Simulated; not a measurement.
# HfS2 (P-3m1): a series of runs

Aim: see how the results for HfS2 move with the level of theory and the settings. Levels: PBE, PBEsol+D3(BJ)+U, RPBE+D4. Tasks: single point, relaxation of cell and atoms, molecular dynamics.

Everything below comes from runs of the program. Logs are shortened: lines on timing, memory, paths and dates and some standing lists are left out, and cuts for length are marked.

## Step 1: The crystal as given

It takes space group P-3m1 (No. 164, trigonal). The conventional cell has a = 3.640 Å, b = 3.640 Å, c = 6.056 Å, α = 90.00°, β = 90.00°, γ = 120.00°. Hf (site symmetry -3m) has 6 S at 2.54 Å as nearest neighbours. S (site symmetry 3m) is surrounded by 3 Hf at 2.54 Å.

The cell is a database's computed one.

## Step 2: Single point, PBE

input.yaml

```yaml
crystal:
  lattice:
    - [3.63966418, 0.0, 0.0]
    - [-1.81983209, 3.1520416411, 0.0]
    - [0.0, 0.0, 6.05556247]
  atoms:
    - { symbol: Hf, position: [0.0, 0.0, 0.0] }
    - { symbol: S, position: [0.3333333333, 0.6666666667, 0.23604795] }
    - { symbol: S, position: [0.6666666667, 0.3333333333, 0.76395205] }
kpoints:
  mp_grid: { grid: [4, 4, 2] }
scf:
  occupations: { method: fermi_dirac, width: 0.02 }
hamiltonian:
  xc: pbe
  pseudopotentials: { kind: all_electron, lapw: { basis_error: 0.002 } }
output:
  forces: true
  stress: true
  eigenvalues: true
```

Potentials or basis: all-electron LAPW, scalar-relativistic.

Started as:

```sh
> dft run input.yaml --threads 2 --pin off --max-ram 6144MiB --backend cpu --events-out ev --progress --plain --runs-dir out
```

The program printed:

```text
Warning: RAYON_NUM_THREADS=2 ignored (pool sized by the plan → 2); use --threads N
LAPW: plane waves up to 7.829 Å⁻¹, error target 2.0e-3 eV per atom; small_component_spin mean_spin; S in spheres of 1.078 Å, 14 of its electrons in bands, Dirac shells []; Hf in spheres of 1.464 Å, 36 of its electrons in bands, Dirac shells [] (how accurate: hamiltonian.pseudopotentials.lapw.basis_error, Limitations)
Engine: dft, x86_64-unknown-linux-gnu
Pseudopotentials: kind: all_electron
Pseudopotential: Hf, LAPW, valence charge 36, lapw/all_electron/scalar/gaussian/Hf, Koelling and Harmon's equation, gaussian nucleus
Pseudopotential: S, LAPW, valence charge 14, lapw/all_electron/scalar/gaussian/S, Koelling and Harmon's equation, gaussian nucleus
Functional definition: PBE
  parameter kappa = 0.804
  parameter beta = 0.06672455060314922
  exchange = pbe_x(kappa = kappa, mu = beta*pi^2/3)
  correlation = pbe_c(beta = beta)
Crystal: 3 atoms, lattice volume = 69.472 Å³
Basis set: ecut = 233.51924154956103 eV, 549 PW (Γ), exchange–correlation at level 2
Bands: 39, of which v1, the nominal top of the filled ones, is band 32 counted from 1 (31 counted from 0)
Symmetry: 12 space group operations
Space group: P-3m1 (ITA 164), of the structure as read, at distance tolerance 4.1e-5 Å
k-points: 8 of 32
Non-local potential: Hf, projectors of the file, none
Non-local potential: S, projectors of the file, none
Initial density: superposition of atomic densities (chi_scale 0.1, normalization cell, long waves kept (reshape's long-wave potential 0.18 eV rms))
Initial wavefunctions: plane waves of lowest kinetic energy (no species holds an atomic orbital)
Functional: x = pbe(κ = 0.804, μ = 0.2195149727645171), c = pbe(β = 0.06672455060314922)
iter 1 solved again at ethr=3.83e-3 eV; its pass at ethr=1.00e-1 eV (dr2=2.45e0 eV) is discarded
SCF iter   1: F=—  HF=-431981.126494 eV  |F-HF|=—  |Δ(HF+E_count)|=         —  Δρ=4.82e-2  dr2=2.45e0  ethr=3.83e-3  ⟨swp⟩=2.0  Hψ=2077  notcnv=0
preconditioner: auto → Resta (q_TF=auto, 2.691 Å⁻¹)  ε∞=3.6  [insulator: Δε(μ)=2.188 eV  Ē_g=16.543 eV  σ=0.020 eV  W_gap=1.00  n_scr=22 (ndim 8)  ℏωp=26.7 eV  f_vac=0.177  D(μ)=0.00/eV (n_scr^D=0)  ε∞_Penn≈3.6]
SCF iter   2: F=—  HF=-431980.282078 eV  |F-HF|=—  |Δ(HF+E_count)|=   8.44e-1  Δρ=1.86e-2  dr2=3.71e-1  ethr=3.83e-3  ⟨swp⟩=3.0  Hψ=949  notcnv=0
SCF iter   3: F=—  HF=-431980.227442 eV  |F-HF|=—  |Δ(HF+E_count)|=   5.46e-2  Δρ=1.14e-2  dr2=1.24e-1  ethr=5.79e-4  ⟨swp⟩=2.9  Hψ=945  notcnv=0
SCF iter   4: F=—  HF=-431980.216056 eV  |F-HF|=—  |Δ(HF+E_count)|=         —  Δρ=4.18e-3  dr2=1.50e-2  ethr=1.93e-4  ⟨swp⟩=2.1  Hψ=936  notcnv=0
the basis was enlarged: its passes take 187.4 KiB over the memory plan, 2 of 2 planned eigensolver slots
SCF iter   5: F=—  HF=-431980.211598 eV  |F-HF|=—  |Δ(HF+E_count)|=   4.46e-3  Δρ=1.40e-3  dr2=1.61e-3  ethr=2.34e-5  ⟨swp⟩=2.4  Hψ=939  notcnv=0
iter 6 solved again at ethr=1.95e-7 eV; its pass at ethr=2.51e-6 eV (dr2=1.25e-4 eV) is discarded
SCF iter   6: F=—  HF=-431980.212994 eV  |F-HF|=—  |Δ(HF+E_count)|=   1.40e-3  Δρ=4.05e-4  dr2=1.25e-4  ethr=1.95e-7  ⟨swp⟩=2.0  Hψ=1570  notcnv=0
SCF iter   7: F=—  HF=-431980.213270 eV  |F-HF|=—  |Δ(HF+E_count)|=   2.77e-4  Δρ=8.76e-5  dr2=8.69e-6  ethr=1.95e-7  ⟨swp⟩=3.0  Hψ=934  notcnv=0
SCF iter   8: F=—  HF=-431980.213296 eV  |F-HF|=—  |Δ(HF+E_count)|=   2.56e-5  Δρ=2.32e-5  dr2=6.01e-7  ethr=1.36e-8  ⟨swp⟩=3.0  Hψ=946  notcnv=0
SCF iter   9: F=-431980.213298 eV  HF=-431980.213298 eV  |F-HF|=9.25e-8  |Δ(HF+E_count)|=   2.13e-6  Δρ=6.33e-6  dr2=4.45e-8  ethr=9.38e-10  ⟨swp⟩=3.0  Hψ=937  notcnv=0
SCF 1 converged in 9 iterations: F = -431980.213298 eV  dr2 = 4.45e-8
SCF converged after 9 iterations
Free energy (F): -431980.213298 eV
Harris-Foulkes:  -431980.213298 eV  (|F-HF|=9.25e-8)
Internal energy: -431980.213298 eV  (E = F + TS)
E sigma→0 (E₀):  -431980.213298 eV
Fermi energy:    9.586514 eV
--- Per-component energies (eV) ---
  E_band       = -4594.078717
  E_kinetic    = 478305.979950
  E_xc         = -9812.058857
  E_electrostatic = -900474.134392  (all electrons and nuclei)
  E_smearing   = -0.000000  (= −TS)
  E_closure    = 0.000000  (closes the sum)
  E_atoms      = -431960.085912  (free atoms, spherical and without spin; not in F)
  Σ components = -431980.213298   (vs F -431980.213298, Δ=0.00e0)
  Basis errors (estimates in eV, not in F): energy 9.0e-4 per atom: plane waves 8.1e-4 (4.8e-4 summed), levels above the bands 8.8e-166, relativity 5.2e-8, radial functions 8.7e-5, core shells 1.3e-6; eigenvalues (radial functions only) 4.0e-6; not estimated: angular momenta, meshes, grids; target (lapw.basis_error) 2.0e-3; muffin-tin radii S 1.078 Å, Hf 1.464 Å
--- Forces (eV/Å), atoms counted from 1 ---
  atom   1  Hf     0.00000000     0.00000000     0.00000000
  atom   2  S      0.00000000     0.00000000     0.19338447
  atom   3  S     -0.00000000    -0.00000000    -0.19338447
  max |Σ_I F_I| component: 4.63e-18 eV/Å
--- Stress (GPa, compression-positive) ---
        2.278767       0.000000       0.000000
        0.000000       2.278767       0.000000
        0.000000       0.000000       2.329945
  P = ⅓ Tr σ = 2.2958 GPa (22.958 kbar)
--- Band table (eV; the first three rows and the last of 8) ---
  k-point 0: bands = ["-195.2901", "-195.2901", "-192.4166", "-192.4140", "-192.4140", "-192.3876", "-192.3876", "-140.0601", "-140.0601", "-140.0568", "-140.0568", "-140.0568", "-140.0568", "-52.9758", "-21.6666", "-21.5413", "-21.5413", "-3.9761", "-3.0953", "-2.9420", "-2.9227", "-2.9227", "-2.9168", "-2.9168", "-2.8974", "-2.1409", "4.4689", "6.2534", "6.2534", "8.9720", "8.9977", "8.9977", "11.0142", "11.0142", "11.6961", "14.5359", "14.5861", "14.5861", "14.9027"]
  k-point 1: bands = ["-195.2901", "-195.2901", "-192.4166", "-192.4140", "-192.4140", "-192.3876", "-192.3876", "-140.0601", "-140.0601", "-140.0568", "-140.0568", "-140.0568", "-140.0568", "-52.9758", "-21.6667", "-21.5413", "-21.5413", "-3.8173", "-3.1435", "-2.9420", "-2.9227", "-2.9227", "-2.9168", "-2.9168", "-2.8974", "-2.3701", "5.3627", "6.2790", "6.2790", "7.4405", "8.9089", "8.9089", "10.9847", "10.9847", "11.9516", "14.8991", "14.8991", "15.2156", "16.3962"]
  k-point 2: bands = ["-195.2901", "-195.2901", "-192.4166", "-192.4140", "-192.4140", "-192.3876", "-192.3876", "-140.0601", "-140.0601", "-140.0568", "-140.0568", "-140.0568", "-140.0568", "-52.9727", "-21.6489", "-21.6363", "-21.5630", "-3.3977", "-3.0446", "-2.9368", "-2.9231", "-2.9186", "-2.9160", "-2.9080", "-2.8587", "-2.2777", "5.1796", "5.8046", "6.4383", "6.5343", "8.0415", "8.6501", "10.7013", "12.2653", "12.5452", "14.4711", "14.7329", "16.5252", "16.9805"]
  k-point 7: bands = ["-195.2901", "-195.2901", "-192.4166", "-192.4140", "-192.4140", "-192.3876", "-192.3876", "-140.0601", "-140.0601", "-140.0568", "-140.0568", "-140.0568", "-140.0568", "-52.9696", "-21.6947", "-21.6306", "-21.6203", "-3.0423", "-3.0004", "-2.9322", "-2.9268", "-2.9218", "-2.9194", "-2.9056", "-2.4615", "-2.3755", "4.9387", "5.3552", "6.3211", "6.8037", "7.1344", "7.7947", "11.6030", "11.9033", "13.0520", "14.4539", "15.5986", "16.9589", "17.4014"]
```

Wall time 2.1 s (2 threads of Intel Xeon 6975P-C (Granite Rapids), shared host); peak memory 0.32 GiB.

What came out:

| Property | Result |
| --- | --- |
| Free energy | -431980.2133 eV |
| Pressure | 2.3 GPa |
| Largest force | 0.193 eV/Å |
| Band gap on the k mesh | 1.18 eV, indirect (least direct gap 2.02 eV) |

Forces in eV/Å, atoms in the order of the input:
```
Hf   0.000  0.000  0.000
S    0.000  0.000  0.193
S    0.000  0.000 -0.193
```

Levels at points of the mesh, in eV from the valence-band top:
```tsv
k point	band 28	band 29	band 30	band 31	band 32	band 33	band 34	band 35	band 36	band 37
(0.00, 0.00, 0.00)	-2.74	-2.74	-0.03	0.00	0.00	2.02	2.02	2.70	5.54	5.59
(0.00, 0.00, -0.50)	-2.72	-2.72	-1.56	-0.09	-0.09	1.99	1.99	2.95	5.90	5.90
(0.00, -0.50, 0.00)	-2.82	-2.43	-2.37	-1.72	-1.20	1.33	4.06	4.06	6.37	6.47
(0.00, -0.50, -0.50)	-3.29	-2.54	-2.26	-1.03	-0.88	1.18	4.05	4.10	5.87	6.04
```

Caveat: the k mesh is coarse (spacing up to 0.52 Å⁻¹), so the values aren't converged; spin-orbit coupling is left out, which moves the levels of the heavy elements; this functional lacks dispersion, which binds the layers, so the pressure and a relaxed spacing across them are unreliable.

## Step 3: Relaxation of cell and atoms, PBEsol+D3(BJ)+U (cell stretched)

input.yaml

```yaml
crystal:
  lattice:
    - [3.7342429211, 0.0, 0.0]
    - [-1.8671214605, 3.2339492335, 0.0]
    - [0.0, 0.0, 6.2129197004]
  atoms:
    - { symbol: Hf, position: [0.0, 0.0, 0.0] }
    - { symbol: S, position: [0.3333333333, 0.6666666667, 0.23604795] }
    - { symbol: S, position: [0.6666666667, 0.3333333333, 0.76395205] }
kpoints:
  mp_grid: { grid: [8, 8, 5] }
scf:
  occupations: { method: cold, width: 0.1 }
  convergence: { dr2_threshold: 1.0e-08 }
hamiltonian:
  xc: pbesol
  dispersion: d3bj
  pseudopotentials: { kind: all_electron, lapw: { basis_error: 0.001 } }
  hubbard:
    sites: [{ species: Hf, l: d, u_eff: 6.2 }]
    double_counting: fll
    projectors: atomic
output:
  forces: true
  stress: true
relax:
  f_tol: 0.005
  max_steps: 60
  cell: {}
```

Potentials or basis: all-electron LAPW, scalar-relativistic.

Started as:

```sh
> dft run input.yaml --threads 2 --pin off --max-ram 6144MiB --backend cpu --events-out ev --progress --plain --runs-dir out
```

The program printed:

```text
Warning: RAYON_NUM_THREADS=2 ignored (pool sized by the plan → 2); use --threads N
The last accepted step is kept in <dir> (removed where the run ends without a failure and the disk answers)
Hf: projections on atomic orbitals take those of the free atom 1s2 2s2 2p6 3s2 3p6 3d10 4s2 4p6 4d10 4f14 5s2 5p6 5d2 6s2, of charge +0.00 (hamiltonian.pseudopotentials.projection_atoms)
S: projections on atomic orbitals take those of the free atom 1s2 2s2 2p6 3s2 3p4, of charge +0.00 (hamiltonian.pseudopotentials.projection_atoms)
LAPW: plane waves up to 8.224 Å⁻¹, error target 1.0e-3 eV per atom; small_component_spin mean_spin; S in spheres of 1.075 Å, 14 of its electrons in bands, Dirac shells []; Hf in spheres of 1.454 Å, 42 of its electrons in bands, Dirac shells [] (how accurate: hamiltonian.pseudopotentials.lapw.basis_error, Limitations)
[... 2 set-up lines as earlier in the session ...]
Pseudopotential: Hf, LAPW, valence charge 42, lapw/all_electron/scalar/gaussian/Hf, Koelling and Harmon's equation, gaussian nucleus
[... 1 set-up line as earlier in the session ...]
Functional definition: PBEsol
[... 145 lines left out ...]
  Σ components = -431816.537361   (vs F -431816.537361, Δ=0.00e0)
  Basis errors (estimates in eV, not in F): energy 5.9e-4 per atom: plane waves 5.6e-4 (3.3e-4 summed), levels above the bands 0.0e0, relativity 3.2e-8, radial functions 2.6e-5, core shells 9.0e-8; eigenvalues (radial functions only) 6.4e-7; not estimated: angular momenta, meshes, grids; target (lapw.basis_error) 1.0e-3; muffin-tin radii S 1.019 Å, Hf 1.378 Å
--- Forces (eV/Å), atoms counted from 1 ---
  atom   1  Hf     0.00000000    -0.00000000     0.00000000
  atom   2  S     -0.00000000    -0.00000000     0.00017980
  atom   3  S      0.00000000     0.00000000    -0.00017980
  max |Σ_I F_I| component: 9.25e-18 eV/Å
--- Stress (GPa, compression-positive) ---
        0.003433      -0.000000      -0.000000
       -0.000000       0.003433      -0.000000
       -0.000000      -0.000000      -0.015558
  P = ⅓ Tr σ = -0.0029 GPa (-0.029 kbar)
Occupation matrices written to <dir>
--- Relaxed structure (7 steps of the walk, 6 accepted, 1 SCFs on fresh bases) ---
  F+E_penalty+E_count = -431816.53736147 eV   max|allowed force component| = 1.798e-4 eV/Å   (the final SCF, on the basis selected at the relaxed cell)
  cell:  # Å, volume = 63.8188 Å³
    - [3.651842667561982, -2.8230494242125527e-11, 6.710503343949886e-18]
    - [-1.8259213337565425, 3.162588520746722, 2.4562146957307645e-18]
    - [1.1164731193692572e-17, 1.1164731192875759e-17, 5.525785398045535]
  atoms:
    - { symbol: Hf, position: [-5.3751488790090926e-36, 1.0421862432807683e-34, 2.781904613015566e-68] }
    - { symbol: S, position: [0.33333333333333326, 0.6666666666666666, 0.2576383582484941] }
    - { symbol: S, position: [0.6666666666666666, 0.33333333333333326, 0.7423616417515058] }
```

Run time: 45 s. Hardware: 2 threads of Intel Xeon 6975P-C (Granite Rapids), shared host; peak memory 0.54 GiB.

What came out:

| Property | Result |
| --- | --- |
| Free energy | -431816.5374 eV |
| Relaxed volume | 21.27 Å³/atom |
| Relaxed cell | a = 3.652 Å, b = 3.652 Å, c = 5.526 Å, α = 90.00°, β = 90.00°, γ = 120.00° |
| Space group after relaxing (to 0.05 Å) | P-3m1 (No. 164) |
| Energy gained by relaxing | 50.7 meV/atom |
| Ionic steps | 7 |
| Pressure after relaxing | 0.0 GPa |
| Band gap on the k mesh | 1.32 eV |

Step by step:
```tsv
step	energy change (eV)	largest force (eV/Å)	volume (Å³)
1	0.0000	0.5618	75.03
2	-0.0745	0.6180	69.15
3	-0.1457	0.2027	64.30
4	-0.1508	0.0825	64.17
5	-0.1518	0.0022	63.91
6	-0.1518	0.0001	63.82
7	-0.1520	0.0002	63.82
```

Final structure:
```yaml
crystal:
  lattice:
    - [3.65184, 0.00000, 0.00000]
    - [-1.82592, 3.16259, 0.00000]
    - [0.00000, 0.00000, 5.52579]
  atoms:
    - { symbol: Hf, position: [0.00000, 0.00000, 0.00000] }
    - { symbol: S, position: [0.33333, 0.66667, 0.25764] }
    - { symbol: S, position: [0.66667, 0.33333, 0.74236] }
```

Caveat: spin-orbit coupling is left out, which moves the levels of the heavy elements; an odd mesh through Γ misses points on the zone boundary, where band edges often lie.

(Part 1 of 2 ends here.)
